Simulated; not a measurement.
Course of a relaxation: B3Ru2

The cell of B3Ru2 is invented: random cell by space group and Wyckoff sites (Fmmm, No. 69). Lengths were set from tabulated atomic sizes, so they are only a guess.

```
B Ru
1.0
     0.00000    3.40711    3.81459
     2.19504    0.00000    3.81459
     2.19504    3.40711    0.00000
B Ru
3 2
Direct
  0.00000 0.50000 0.50000
  0.50000 0.00000 0.00000
  0.50000 0.50000 0.50000
  0.50000 0.50000 0.00000
  0.00000 0.00000 0.50000
```

Level of theory: DFT PBE, scalar-relativistic, plane waves, PAW. Cutoff 420 eV, Gaussian smearing, Γ-centred meshes. Cell and atoms relax first on a coarse mesh and then on a finer one. In between, the cell is made exact in the group found at 0.06 Å. In metals the finer mesh still leaves noise of several meV/atom or more. The steps can't lower the symmetry of their start. No spin polarisation in the relaxation; trial moments died out in a coarse test.

Steps on the 6×6×6 mesh (5 atoms, 13 steps). The free energy counts from the last step; the plane-wave basis is renewed at times, which shifts energy and pressure.

```
step  ΔF (meV/atom)  V (Å³/atom)  P (GPa)
   1          817.4        11.41    38.21
   2          549.1        12.07    15.43
   3          375.2        12.36     4.18
   4          247.3        12.29    -0.47
   5          133.8        11.89    -1.38
   6           58.1        11.35    -0.29
   7           44.1        11.15    -1.17
   8           43.2        11.03     0.23
   9           43.1        11.04     0.02
  10            9.0        11.04     3.62
  11            0.5        11.09     0.18
  12            0.1        11.07     0.15
  13            0.0        11.07     0.15
```

The relaxed structure, after a last relaxation on the converged mesh:

```yaml
crystal:
  lattice:
    - [0.00000, 3.05266, 3.15324]
    - [2.87862, 0.00000, 3.15324]
    - [2.87862, 3.05266, 0.00000]
  atoms:
    - { symbol: B, position: [0.00000, 0.50000, 0.50000] }
    - { symbol: B, position: [0.50000, 0.00000, 0.00000] }
    - { symbol: B, position: [0.50000, 0.50000, 0.50000] }
    - { symbol: Ru, position: [0.50000, 0.50000, 0.00000] }
    - { symbol: Ru, position: [0.00000, 0.00000, 0.50000] }
```

The symmetry stays Fmmm (No. 69). The volume per atom shrinks by 2.9 %, from 11.4 to 11.1 Å³. The shortest distance goes from 2.03 Å (B–Ru) to 2.10 Å (B–Ru). The energy falls by about 0.82 eV/atom (the start's value is from the coarse mesh). B on a site of symmetry 2/m is surrounded by 4 Ru at 2.13 Å and 2 B at 2.19 Å; B on a site of symmetry mmm is surrounded by 4 Ru at 2.10 Å and 4 B at 2.19 Å; Ru is surrounded by 6 B at 2.10–2.13 Å.

| Item | Value |
| --- | --- |
| Volume per atom | 11.08 Å³ |
| Density | 7.03 g/cm³ |
| Formation energy | +0.35 eV/atom |
| Gap on the 12×12×12 mesh of the 5-atom cell | 0 eV (a metal) |

Formation energies are uncorrected and refer to the elements' standard structures at the same level.

The last run used Gaussian smearing of 0.10 eV. A structure relaxed within its symmetry needn't be a true minimum. In all, the 3 runs took 76 s on 1 thread of Intel(R) Xeon(R) 6975P-C (Granite Rapids) (shared host). Another cell of B3Ru2 relaxed alike, in P6_3/mmc (a cell as deposited in COD), lies 0.68 eV/atom lower, so this cell isn't the stable form at this level.
